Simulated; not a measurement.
Crystal: CrAgS2.

```
Ag Cr S
1.0
     1.74870    1.00961    6.82700
    -1.74870    1.00961    6.82700
     0.00000   -2.01922    6.82700
Ag Cr S
1 1 2
Cartesian
  0.0000 0.0000 17.2860
  0.0000 0.0000 0.0000
  0.0000 0.0000 5.4459
  0.0000 0.0000 14.9245
```

Base run:

```yaml
Program: an electronic-structure code
Functional: LDA
Potentials_or_basis: built-in PAW
Cutoff: "420 eV (not typed: the program's choice for these potentials)"
k_mesh: 9 × 9 × 9
Occupations: fermi-dirac, width 0.05 eV
Spin: collinear spin, ferromagnetic start
Starting_moments: "[0.0, 3.0, 0.0, 0.0] μB"
Hubbard_terms: Ag d U = 3.5 eV, Cr d U = 1 eV
```

Its results: band gap on the k mesh 0.79 eV, indirect (least direct gap 0.95 eV); pressure -5.3 GPa; net moment 3.00 μB per cell; site moments Ag +0.00; Cr +2.72; S -0.04, -0.08 μB; largest force 0.749 eV/Å.

The run is repeated on the same cell with these changes: hubbard terms from Ag d U = 3.5 eV, Cr d U = 1 eV to none; hubbard projectors from ortho-atomic (the default) to none. What comes out?

Band gap on the k mesh 0.43 eV, indirect (least direct gap 0.65 eV); pressure -7.1 GPa; net moment 3.00 μB per cell; site moments Ag +0.01; Cr +2.63; S -0.01, -0.05 μB; largest force 0.637 eV/Å.

The U term pushes filled and empty states of the shell apart.

Caveats: a cell with one magnetic atom can't hold antiferromagnetic order, which such compounds often take; the PAW data sets come from PBE, with cores solved anew for the run's functional, which leaves a small shift of forces and pressure; the magnetic or orbital state may not be the lowest (some runs).

A k mesh can miss the band edges.

Wall time of the runs with 4 atoms in the input: LDA+U band structure, 77 s; LDA band structure, 96 s. They ran on 2 threads of Intel Xeon at 2.5 GHz (Skylake/Cascade Lake). Launch command: `dft run input.yaml --threads 2 --pin off --max-ram 5120MiB --backend cpu --events-out ev --progress --plain --runs-dir out`. Each time covers all that its run computed. The hosts were shared, and the program was a development build.
